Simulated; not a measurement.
YbAs:

```xyz
2
Lattice="0.0000 2.8490 2.8490 2.8490 0.0000 2.8490 2.8490 2.8490 0.0000" Properties=species:S:1:pos:R:3 pbc="T T T"
Yb    0.0000    0.0000    0.0000
As    2.8490    2.8490    2.8490
```

| Item | Value |
| --- | --- |
| Program | unnamed code |
| Task | relaxation of cell and atoms |
| Functional | PBEsol0 |
| Potentials or basis | built-in PAW |
| Cutoff | 420 eV (not typed: the program's choice for these potentials) |
| k mesh | 4 × 4 × 4 |
| Occupations | fermi-dirac, width 0.05 eV |
| Spin | collinear spin, ferromagnetic start |
| Starting moments | [1.0, 0.0] μB |

At the start: volume 23.12 Å³/atom.

**Question.** Where does the relaxation end?

**Answer.** It ends after 5 steps and the volume is 24.32 Å³/atom (+5.2 %); space group Fm-3m (No. 225, to 0.05 Å); moment 0.16 μB per cell.

The path:
| step | energy change (eV) | largest force (eV/Å) | volume (Å³) |
| --- | --- | --- | --- |
| 1 | 0.0000 | 0.0000 | 46.25 |
| 2 | -0.0111 | 0.0000 | 50.38 |
| 3 | -0.0224 | 0.0000 | 48.77 |
| 4 | -0.0225 | 0.0000 | 48.64 |
| 5 | -0.0236 | 0.0000 | 48.64 |

Final structure:
```cif
data_structure
_symmetry_space_group_name_H-M 'P 1'
_symmetry_Int_Tables_number 1
_cell_length_a 4.0972
_cell_length_b 4.0972
_cell_length_c 4.0972
_cell_angle_alpha 60.000
_cell_angle_beta 60.000
_cell_angle_gamma 60.000
_cell_volume 48.64
loop_
_atom_site_label
_atom_site_type_symbol
_atom_site_fract_x
_atom_site_fract_y
_atom_site_fract_z
_atom_site_occupancy
Yb1 Yb 0.00000 0.00000 0.00000 1
As1 As 0.50000 0.50000 0.50000 1
```

Caveat: the k mesh is coarse (spacing up to 0.48 Å⁻¹), so the values aren't converged, least of all with exact exchange; the magnetic or orbital state may not be the lowest; the plane-wave basis is chosen anew once the cell has moved, so the energies of steps on either side of that aren't comparable; the PAW data sets come from PBE, with cores solved anew for the run's functional, which leaves a small shift of forces and pressure.

The PBEsol0 cell relaxation behind this (2 atoms in its input) took 2.5 min of wall time on 2 threads of Arm Neoverse V1, with a peak memory of 0.79 GiB. Launch command: `dft run input.yaml --threads 2 --pin off --max-ram 5632MiB --backend cpu --events-out ev --progress --plain --runs-dir out`. The host was shared with other jobs. The program was a development build.
